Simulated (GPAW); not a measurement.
# Cr (Im-3m) in GPAW: a series of runs

One crystal, Cr, is run at these levels: revPBE, r2SCAN; tasks: band structure.

Program: GPAW 26.7.0. These are calculated values, not measurements. Logs are shortened: lines on timing, memory, paths and dates and some standing lists are left out, and cuts for length are marked. The log counts tension as positive stress, the text compression.

### Step 1. Starting point

Symmetry: Im-3m, No. 229, cubic system. Conventional cell: a = 2.969 Å, b = 2.969 Å, c = 2.969 Å, α = 90.00°, β = 90.00°, γ = 90.00°. Cr (site symmetry m-3m) has 8 Cr at 2.57 Å as nearest neighbours.

### Step 2. Band structure, revPBE, collinear spin, ferromagnetic start

File run.py:

```python
from ase import Atoms
from ase.dft.bandgap import bandgap
from ase.io import write
from ase.units import GPa
from gpaw import GPAW, PW

atoms = Atoms(['Cr'],
              cell=[[-1.4844496776, 1.4844496776, 1.4844496776],
                    [1.4844496776, -1.4844496776, 1.4844496776],
                    [1.4844496776, 1.4844496776, -1.4844496776]],
              scaled_positions=[[0.0, 0.0, 0.0]],
              pbc=True)
atoms.set_initial_magnetic_moments([3.0])

calc = GPAW(mode=PW(600),
            xc='revPBE',
            kpts={'size': (12, 12, 12), 'gamma': True},
            occupations={'name': 'fermi-dirac', 'width': 0.05},
            nbands=11,
            convergence={'density': 1e-05, 'energy': 1e-05},
            maxiter=150,
            txt='gpaw.txt')
atoms.calc = calc
energy = atoms.get_potential_energy()
forces = atoms.get_forces()
stress = atoms.get_stress()
calc.write('gs.gpw')
write('result.traj', atoms)
print(f'Energy: {energy:.6f} eV')
print('Forces (eV/A):')
print(forces.round(4))
print('Stress (GPa):', (stress / GPa).round(3))
print('Moments:', calc.get_magnetic_moments().round(3))
print('Fermi level:', round(calc.get_fermi_level(), 4), 'eV')
print(f'Gap: {bandgap(calc)[0]:.4f} eV, direct: {bandgap(calc, direct=True)[0]:.4f} eV')

path = atoms.cell.bandpath('GHNGPH,PN', npoints=100, eps=1e-4)
bs_calc = calc.fixed_density(kpts=path, symmetry='off', nbands=18,
                             convergence={'bands': 'CBM+6.0', 'eigenstates': 1e-6}, txt='bands.txt')
bs = bs_calc.band_structure()
bs.write('bs.json')
print(f'Gap on the path: {bandgap(bs_calc)[0]:.4f} eV')
```

Potentials or basis: the program's PAW data sets (release 1.2.1) made for this functional, pw.

On the command line:

```bash
$ OMP_NUM_THREADS=1 python run.py
```

gpaw.txt:

```text
__  _  _
 | _ |_)|_||  |
 |__||  | ||/\| - 26.7.0

Input parameters:
  mode=PW(ecut=600.0),
  convergence={'density': 1e-05, 'energy': 1e-05},
  kpts=MonkhorstPack(size=(12, 12, 12), gamma=True),
  maxiter=150,
  nbands=11,
  occupations=Occupations(name='fermi-dirac', width=0.05),
  xc=XC(name='revPBE')

Diagonalizing LCAO Hamiltonian
Converting LCAO to pw mode

       Cr

Atoms  # Å, Bohr magnetons
|   | symbol |        x |        y |        z |    initial magnetic moments |
|---|--------|----------|----------|----------|-----------------------------|
| 0 |     Cr | 0.000000 | 0.000000 | 0.000000 | ( 0.0000,  0.0000,  3.0000) |

Unit cell  # Å
| periodic |         x |         y |         z |  lengths |     angles |
|----------|-----------|-----------|-----------|----------|------------|
|      yes | -1.484450 |  1.484450 |  1.484450 | 2.571142 | 109.471221 |
|      yes |  1.484450 | -1.484450 |  1.484450 | 2.571142 | 109.471221 |
|      yes |  1.484450 |  1.484450 | -1.484450 | 2.571142 | 109.471221 |

Number of symmetries: 48
Symmetry operations  # r_c * U_cc + t_c -> r_c
|    | kind |            matrix            |
|----|------|------------------------------|
|  0 |  σ   |  1, 1, 1,  0, 0,-1,  0,-1, 0 |
|  1 |  C4  |  1, 1, 1,  0, 0,-1, -1, 0, 0 |
|  2 |  C2  |  1, 1, 1,  0,-1, 0,  0, 0,-1 |
|  3 |  S6  |  1, 1, 1,  0,-1, 0, -1, 0, 0 |
|  4 |  S6  |  1, 1, 1, -1, 0, 0,  0, 0,-1 |
|  5 |  C4  |  1, 1, 1, -1, 0, 0,  0,-1, 0 |
|  6 |  E   |  1, 0, 0,  0, 1, 0,  0, 0, 1 |
|  7 |  σ   |  1, 0, 0,  0, 1, 0, -1,-1,-1 |
|  8 |  σ   |  1, 0, 0,  0, 0, 1,  0, 1, 0 |
|  9 |  C3  |  1, 0, 0,  0, 0, 1, -1,-1,-1 |
| 10 |  C3  |  1, 0, 0, -1,-1,-1,  0, 1, 0 |
| 11 |  σ   |  1, 0, 0, -1,-1,-1,  0, 0, 1 |
| 12 |  σ   |  0, 1, 0,  1, 0, 0,  0, 0, 1 |
| 13 |  C2  |  0, 1, 0,  1, 0, 0, -1,-1,-1 |
| 14 |  C3  |  0, 1, 0,  0, 0, 1,  1, 0, 0 |
| 15 |  S4  |  0, 1, 0,  0, 0, 1, -1,-1,-1 |
| 16 |  S4  |  0, 1, 0, -1,-1,-1,  1, 0, 0 |
| 17 |  C3  |  0, 1, 0, -1,-1,-1,  0, 0, 1 |
| 18 |  C3  |  0, 0, 1,  1, 0, 0,  0, 1, 0 |
| 19 |  S4  |  0, 0, 1,  1, 0, 0, -1,-1,-1 |
| 20 |  σ   |  0, 0, 1,  0, 1, 0,  1, 0, 0 |
| 21 |  C3  |  0, 0, 1,  0, 1, 0, -1,-1,-1 |
| 22 |  C2  |  0, 0, 1, -1,-1,-1,  1, 0, 0 |
| 23 |  S4  |  0, 0, 1, -1,-1,-1,  0, 1, 0 |
| 24 |  C4  |  0, 0,-1,  1, 1, 1,  0,-1, 0 |
| 25 |  σ   |  0, 0,-1,  1, 1, 1, -1, 0, 0 |
| 26 |  S6  |  0, 0,-1,  0,-1, 0,  1, 1, 1 |
| 27 |  C2  |  0, 0,-1,  0,-1, 0, -1, 0, 0 |
| 28 |  C4  |  0, 0,-1, -1, 0, 0,  1, 1, 1 |
| 29 |  S6  |  0, 0,-1, -1, 0, 0,  0,-1, 0 |
| 30 |  S6  |  0,-1, 0,  1, 1, 1,  0, 0,-1 |
| 31 |  C4  |  0,-1, 0,  1, 1, 1, -1, 0, 0 |
| 32 |  C4  |  0,-1, 0,  0, 0,-1,  1, 1, 1 |
| 33 |  S6  |  0,-1, 0,  0, 0,-1, -1, 0, 0 |
| 34 |  σ   |  0,-1, 0, -1, 0, 0,  1, 1, 1 |
| 35 |  C2  |  0,-1, 0, -1, 0, 0,  0, 0,-1 |
| 36 |  C2  | -1, 0, 0,  1, 1, 1,  0, 0,-1 |
| 37 |  S6  | -1, 0, 0,  1, 1, 1,  0,-1, 0 |
| 38 |  S6  | -1, 0, 0,  0, 0,-1,  1, 1, 1 |
| 39 |  C2  | -1, 0, 0,  0, 0,-1,  0,-1, 0 |
| 40 |  C2  | -1, 0, 0,  0,-1, 0,  1, 1, 1 |
| 41 |  i   | -1, 0, 0,  0,-1, 0,  0, 0,-1 |
| 42 |  S4  | -1,-1,-1,  1, 0, 0,  0, 1, 0 |
| 43 |  C3  | -1,-1,-1,  1, 0, 0,  0, 0, 1 |
| 44 |  C3  | -1,-1,-1,  0, 1, 0,  1, 0, 0 |
| 45 |  σ   | -1,-1,-1,  0, 1, 0,  0, 0, 1 |
| 46 |  S4  | -1,-1,-1,  0, 0, 1,  1, 0, 0 |
| 47 |  C2  | -1,-1,-1,  0, 0, 1,  0, 1, 0 |

BZ-sampling:
  Number of BZ points: 1728
  Number of IBZ points: 72

  Monkhorst-Pack size: [12, 12, 12]
  Monkhorst-Pack shift: [0.041666666666666664, 0.041666666666666664, 0.041666666666666664]

K-points  # in reciprocal-cell coordinates
|     |                                coordinates |     weight |
|-----|--------------------------------------------|------------|
|   0 | ( -0.00000000,  -0.00000000,  -0.00000000) | 0.00057870 |
|   1 | (  0.08333333,  -0.00000000,  -0.00000000) | 0.00694444 |
|   2 | (  0.08333333,   0.08333333,  -0.08333333) | 0.00347222 |
|   3 | (  0.16666667,  -0.00000000,  -0.08333333) | 0.01388889 |
|   4 | (  0.16666667,  -0.00000000,  -0.00000000) | 0.00694444 |
|   5 | (  0.16666667,   0.08333333,  -0.08333333) | 0.01388889 |
|   6 | (  0.16666667,   0.16666667,  -0.16666667) | 0.00347222 |
|   7 | (  0.25000000,  -0.08333333,  -0.08333333) | 0.00462963 |
|   8 | (  0.25000000,  -0.00000000,  -0.08333333) | 0.02777778 |
|   9 | (  0.25000000,  -0.00000000,  -0.00000000) | 0.00694444 |
| ... |                                            |            |
|  71 | (  0.50000000,   0.50000000,   0.50000000) | 0.00057870 |

Plane wave coefficients: 466
Cutoff: 600.0 eV

Spin-components: 2 (collinear spins)
Bands:           11
Projectors:      6
Spin-degeneracy: 1
Datatype:        complex128

Parallelization:
  kpt:    1
  domain: 1
  band:   1

Density:
  Valence electrons: 6.0
  Components: 2
  Grid points: [15 15 15]
  Charge: 0.0  # |e|

Potential:
  Grid points: [15 15 15]

species:
  Cr:
    name:    Chromium
    Z:       24.0
    valence: 6
    core:    18
    charge:  0.0  # [|e|]
    compensation charges:
      type: gauss
      rc: 0.35  # [Å]
      lmax: 2
    cutoffs:
      filter: 2.14  # [Å]
      core: 3.04  # [Å]
    projectors
    | kind |    occ | energy [eV] | rcut [Å] |
    |------|--------|-------------|----------|
    |   4s |  1.000 |      -3.933 |    1.164 |
    |   4p |  0.000 |      -0.966 |    1.217 |
    |   3d |  5.000 |      -2.850 |    1.111 |
    |    s |        |      23.278 |    1.164 |
    |    p |        |      26.245 |    1.217 |
    |    d |        |      24.362 |    1.111 |

    Using partial waves for Cr as LCAO basis

Reference energy: -28585.999204  # eV

eigensolver:
  PPCG
  Converge bands: occupied
  niter=2

density mixing:
  MSR1-Mixer
  Pratt-step length: 0.05
  Maximum mixing coefficient: 0.75
  Old densities: 10
  SVD Regularization: 0.005
  Good broyden scale: 1.0
  Trust region scale: 1.0
  Backstep threshold: 4.0
  History deletion threshold: 6.0
  Fourier metric: weight=20.0, sigma=0.015

occupation numbers:
  Fermi-Dirac:
    width: 0.0500  # eV

poisson solver:
  ecut: 4800.0  # eV

xc functional:
  name: revPBE with 2 nearest neighbor stencil

convergence criteria:
- Maximum integral of absolute [dens]ity change: 1e-05 electrons / valence electron
- Maximum [total energy] change in last 3 cyles: 1e-05 eV / valence electron
- Maximum integral of absolute [eigenst]ate change: 4e-08 eV^2 / valence electron
maximum number of iterations: 150

SCF iterations
|iter     | |      energy | eigst |  dens |  magmom |
|---------|-|-------------|-------|-------|---------|
|iter:   1| |   -7.914574 | -0.29 |       |  +2.9977|
|iter:   2| |   -7.948872 | -1.90 | -0.49 |  +2.9205|
|iter:   3| |   -8.665508 | -1.85 | -0.50 |  +1.2813|
|iter:   4| |   -8.802167 | -1.67 | -0.72 |  -0.1986|
|iter:   5| |   -8.824409 | -2.37 | -1.10 |  -0.1386|
|iter:   6| |   -8.828639 | -2.69 | -1.44 |  +0.3247|
|iter:   7| |   -8.841305 | -2.80 | -1.27 |  -0.0715|
|iter:   8| |   -8.842033 | -3.51 | -1.71 |  -0.0064|
|iter:   9| |   -8.842191 | -4.82 | -2.49 |  -0.0020|
|iter:  10| |   -8.842247 | -4.90 | -2.75 |  -0.0002|
|iter:  11| |   -8.842247c| -7.11 | -4.13 |  +0.0002|
|iter:  12| |   -8.842248c| -7.98c| -4.38 |  -0.0001|
|iter:  13| |   -8.842248c| -8.31c| -4.62 |  -0.0000|
|iter:  14| |   -8.842248c| -9.46c| -5.60c|  -0.0000|

Converged in 14 steps
Energy contributions relative to reference atoms: (reference = -28585.999204)

Energy contributions:
  Kinetic:         -25.691174
  Coulomb:          18.042160
  Zero:              0.208574
  External:          0.000000
  Xc:               -1.399078
  Entropy:          -0.005461
  Spinorbit:         0.000000
  ----------------------------
  Free energy:      -8.844978
  Extrapolated:     -8.842248

dipole moment: (-3.665407, -3.665407, -3.665407)  # |e|*Ang

Total magnetic moment: (0.000000, 0.000000, -0.000001)

Local magnetic moments
|        x |        y |        z |
|----------|----------|----------|
| 0.000000 | 0.000000 | 0.000000 |  # Cr   0

Fermi level: 9.585
Eigenvalues  # (at kpt = [-0.000, -0.000, -0.000])
| band index |      eig [eV] | occ [0-1] |      eig [eV] | occ [0-1] |
|------------|---------------|-----------|---------------|-----------|
|          0 |         2.309 |     1.000 |         2.309 |     1.000 |
|          1 |         8.858 |     1.000 |         8.858 |     1.000 |
|          2 |         8.858 |     1.000 |         8.858 |     1.000 |
|          3 |         8.858 |     1.000 |         8.858 |     1.000 |
|          4 |        10.572 |     0.000 |        10.572 |     0.000 |
|          5 |        10.572 |     0.000 |        10.572 |     0.000 |
|          6 |        20.774 |     0.000 |        20.774 |     0.000 |
|          7 |        20.775 |     0.000 |        20.775 |     0.000 |
|          8 |        20.775 |     0.000 |        20.775 |     0.000 |
|          9 |        31.489 |     0.000 |        31.489 |     0.000 |
|         10 |        31.886 |     0.000 |        31.885 |     0.000 |

No gap
No difference between direct/indirect transitions

Forces  # eV/Ang
|       x |        y |        z |
|---------|----------|----------|
| 0.00000 | -0.00000 | -0.00000 |  # Cr   0

Stress tensor  # eV/Ang^3
|         x |         y |         z |
|-----------|-----------|-----------|
|  0.136827 | -0.000000 | -0.000000 |
| -0.000000 |  0.136827 |  0.000000 |
| -0.000000 |  0.000000 |  0.136827 |

# Writing to gs.gpw (mode='')
```

Run time: 39 s. Hardware: 1 thread of Intel Xeon Platinum 8259CL at 2.50GHz (Skylake/Cascade Lake), shared host; peak memory 0.19 GiB.

Results:

* Free energy: -8.8450 eV
* Pressure: -21.9 GPa
* Band gap along the path: none (metal or under the smearing width)
* Net moment: 0.00 μB per cell

Levels at the corners of the path, in eV from the Fermi level:
Spin up:
```csv
point,band 1,band 2,band 3,band 4,band 5,band 6
Γ,-7.28,-0.73,-0.73,-0.73,0.99,0.99
H,-3.49,-3.49,2.04,2.04,2.04,9.24
N,-3.73,-1.99,0.95,0.96,1.25,2.36
Γ,-7.28,-0.73,-0.73,-0.73,0.99,0.99
P,-1.96,-1.96,-1.96,1.30,1.30,8.99
H,-3.49,-3.49,2.04,2.04,2.04,9.24
P,-1.96,-1.96,-1.96,1.30,1.30,8.99
N,-3.73,-1.99,0.95,0.96,1.25,2.36
```
Spin down:
```
point  band 1  band 2  band 3  band 4  band 5  band 6
    Γ   -7.28   -0.73   -0.73   -0.73    0.99    0.99
    H   -3.49   -3.49    2.04    2.04    2.04    9.24
    N   -3.73   -1.99    0.95    0.96    1.25    2.36
    Γ   -7.28   -0.73   -0.73   -0.73    0.99    0.99
    P   -1.96   -1.96   -1.96    1.30    1.30    8.99
    H   -3.49   -3.49    2.04    2.04    2.04    9.24
    P   -1.96   -1.96   -1.96    1.30    1.30    8.99
    N   -3.73   -1.99    0.95    0.96    1.25    2.36
```

Caveat: the starting moments collapsed, and a magnetic state may lie lower; so large a pressure means that the cell lies far from this level's equilibrium, or that cutoff or potentials fall short.

### Step 3. Band structure, r2SCAN, collinear spin, ferromagnetic start

run.py: that of step 2 with these lines changed.

```diff
@@ -15,3 +15,3 @@
 calc = GPAW(mode=PW(600),
-            xc='revPBE',
+            xc='MGGA_X_R2SCAN+MGGA_C_R2SCAN',
             kpts={'size': (12, 12, 12), 'gamma': True},
```

Potentials or basis: GPAW PAW data sets (gpaw-data 1.2.1), pw.

On the command line:

```bash
$ OMP_NUM_THREADS=1 python run.py
```

Run time: 4 min. Hardware: 1 thread of Intel Xeon Platinum 8259CL at 2.50GHz (Skylake/Cascade Lake), shared host; peak memory 0.26 GiB.

The run converged. Its results:

| Item | Value |
| --- | --- |
| Free energy | -13.9095 eV |
| Pressure | -29.9 GPa |
| Band gap along the path | none (metal or under the smearing width) |
| Net moment | 0.00 μB per cell |

Levels at the corners of the path, in eV from the Fermi level:
Spin up:
| point | band 1 | band 2 | band 3 | band 4 | band 5 | band 6 |
| --- | --- | --- | --- | --- | --- | --- |
| Γ | -7.72 | -0.77 | -0.77 | -0.77 | 1.27 | 1.27 |
| H | -3.51 | -3.51 | 2.09 | 2.09 | 2.09 | 8.79 |
| N | -3.89 | -2.10 | 0.86 | 1.17 | 1.54 | 2.43 |
| Γ | -7.72 | -0.77 | -0.77 | -0.77 | 1.27 | 1.27 |
| P | -2.10 | -2.10 | -2.10 | 1.59 | 1.59 | 8.82 |
| H | -3.51 | -3.51 | 2.09 | 2.09 | 2.09 | 8.79 |
| P | -2.10 | -2.10 | -2.10 | 1.59 | 1.59 | 8.82 |
| N | -3.89 | -2.10 | 0.86 | 1.17 | 1.54 | 2.43 |
Spin down:
```tsv
point	band 1	band 2	band 3	band 4	band 5	band 6
Γ	-7.72	-0.77	-0.77	-0.77	1.27	1.27
H	-3.51	-3.51	2.09	2.09	2.09	8.79
N	-3.89	-2.10	0.86	1.17	1.54	2.43
Γ	-7.72	-0.77	-0.77	-0.77	1.27	1.27
P	-2.10	-2.10	-2.10	1.59	1.59	8.82
H	-3.51	-3.51	2.09	2.09	2.09	8.79
P	-2.10	-2.10	-2.10	1.59	1.59	8.82
N	-3.89	-2.10	0.86	1.17	1.54	2.43
```

Caveat: the starting moments collapsed, and a magnetic state may lie lower; the pressure on the cell as given is tens of GPa; the PAW data sets were made with another functional, which shifts forces and pressure a little.
